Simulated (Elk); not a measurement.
## Deep levels in SnSe$_{2}$

```
CELL_PARAMETERS angstrom
3.84190 0.00000 0.00000
-1.92095 3.32718 0.00000
0.00000 0.00000 6.48588
ATOMIC_POSITIONS crystal
Sn 0.00000 0.00000 0.00000
Se 0.66667 0.33333 0.75710
Se 0.33333 0.66667 0.24290
```

Atoms are numbered in the order listed.

The cell is the one relaxed in the Materials Project (mp-665), not relaxed further here; entries there can be hypothetical.

Level of theory: DFT, PBE, all-electron APW+lo, Dirac cores, scalar-relativistic bands in Elk 11.2.3 with local patches.

The runs use a Γ-centred 7×7×4 k mesh, Fermi–Dirac smearing of 0.0272 eV, R·Kmax = 8 on the mean sphere radius, lmax = 10, no spin polarisation; no run of a second program bears this one out, and levels, gaps and moments can depend on Elk's basis and start.

Levels are Kohn–Sham eigenvalues in eV below the valence-band top. Cores are solved by the Dirac equation on point nuclei, without Breit or QED terms; the bands are scalar-relativistic. These are initial-state values: measured binding energies are usually larger (except deep s levels of the heaviest atoms), while splittings and shifts carry over better.

Se2 (sphere radius 2.27 bohr, 32.09 e inside): 1s 12494.6, 2s 1600.04, 2p1/2 1434.70, 2p3/2 1392.94, 3s 206.99, 3p1/2 150.45, 3p3/2 144.58

(1) List the core levels of Sn1.

(2) What are the spin–orbit splittings of the core shells of Sn1?

Shifts from these values (positive: deeper below the valence-band top) under changes of the run:

| change | Sn1 1s (eV) | Sn1 4s (eV) | Se2 1s (eV) | Se2 3p3/2 (eV) |
| --- | --- | --- | --- | --- |
| volume scaled by 0.94 | 0.00 | +0.04 | +0.02 | +0.04 |
| volume scaled by 0.98 | 0.00 | +0.01 | +0.01 | +0.01 |
| volume scaled by 1.01 | 0.00 | 0.00 | 0.00 | -0.01 |
| volume scaled by 1.04 | +0.01 | -0.02 | -0.01 | -0.02 |
| volume scaled by 0.96 | 0.00 | +0.02 | +0.01 | +0.03 |
| volume scaled by 0.99 | 0.00 | +0.01 | 0.00 | +0.01 |
| volume scaled by 1.02 | 0.00 | -0.01 | 0.00 | -0.01 |
| volume scaled by 1.06 | +0.01 | -0.02 | -0.01 | -0.03 |

## Answers

(1) 1s 28991.2, 2s 4371.5, 2p1/2 4082.9, 2p3/2 3852.3, 3s 839.85, 3p1/2 722.66, 3p3/2 680.54, 3d3/2 473.50, 3d5/2 464.80, 4s 129.11.

(2) 2p 230.6 eV, 3p 42.1 eV, 3d 8.7 eV.

Cost: 9 timed runs behind this (inputs of 3 atoms) took 40 s to 3.8 min of wall time each (median 1.7 min), on one thread of Arm Neoverse N1 or Intel Xeon 6975P-C (Granite Rapids). Launch command: `OMP_NUM_THREADS=1 elk`. The hosts were shared with other jobs.
